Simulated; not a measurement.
Method: DFT PBE, scalar-relativistic, plane waves, PAW. Settings: cutoff 420 eV, Γ-centred meshes spaced at most about 0.3 Å⁻¹, and about 0.25 Å⁻¹ or finer for metals (2π included), Gaussian smearing. No spin polarisation.

Each guess is relaxed in cell and atoms at zero pressure, on a coarse mesh first where it starts far from rest and then on a converged one. The steps can't lower the symmetry of the start, but it can rise. Energies are static (0 K, no zero-point motion).

Two unrelaxed guesses for Y2Cl3:

A.

```
Y Cl
1.0
     5.04519    0.00000    0.00000
     0.00000    5.04519    0.00000
     0.00000    0.00000    5.09479
Y Cl
2 3
Direct
  0.50000 0.50000 0.50000
  0.00000 0.00000 0.50000
  0.00000 0.50000 0.50000
  0.50000 0.00000 0.50000
  0.00000 0.00000 0.00000
```

B.

```
Y Cl
1.0
     5.11942    0.00000    0.00000
     0.00000    5.11942    0.00000
     0.00000    0.00000    5.11942
Y Cl
2 3
Direct
  0.50000 0.50000 0.50000
  0.00000 0.00000 0.00000
  0.50000 0.00000 0.00000
  0.00000 0.50000 0.00000
  0.00000 0.00000 0.50000
```

Question: Which guess leads to the lower structure, and by how much?

Answer: A ends lower, by 0.32 eV/atom. A: P4/mmm at 25.9 Å³/atom → P4/mmm at 31.1 Å³/atom; B: Pm-3m at 26.8 Å³/atom → Pm-3m at 29.7 Å³/atom. Counting Cl atoms around Y (those within 1.25 times the shortest such distance or 1.15 times the sum of covalent radii; the shortest distance is added where it is long for a bond; a slash parts the counts of unlike sites), the end of A has Y 4/6 and the end of B has Y 6/12 from 3.7 Å. End of A. Conventional cell: a = 5.491 Å, c = 5.157 Å. Y on its first site is surrounded by 4 Cl at 2.75 Å; around Y on its second site lie 2 Cl at 2.58 Å and 4 Cl at 2.75 Å; Cl on a site of symmetry mmm is surrounded by 4 Y at 2.75 Å; 1 more site not described. End of B. Conventional cell: a = 5.293 Å. Around Y on its first site lie 12 Cl at 3.74 Å; Y on its second site has 6 Cl at 2.65 Å; around Cl lie 2 Y at 2.65 Å, 4 Y at 3.74 Å and 8 Cl at 3.74 Å.

Ends held by symmetry can be saddle points. Neither end is the lowest form computed: that has space group C2/m (No. 12), is reached from a Materials Project cell and lies 0.50 eV/atom below the better end. In P4/mmm, Pm-3m an odd number of electrons in the primitive cell allows no gap without spin; a larger cell or a magnetic state could open one. A magnetic state wasn't ruled out in cells without spin, among them P4/mmm, Pm-3m. Some candidate types were left out of the draw beforehand, so a known form may be missing.
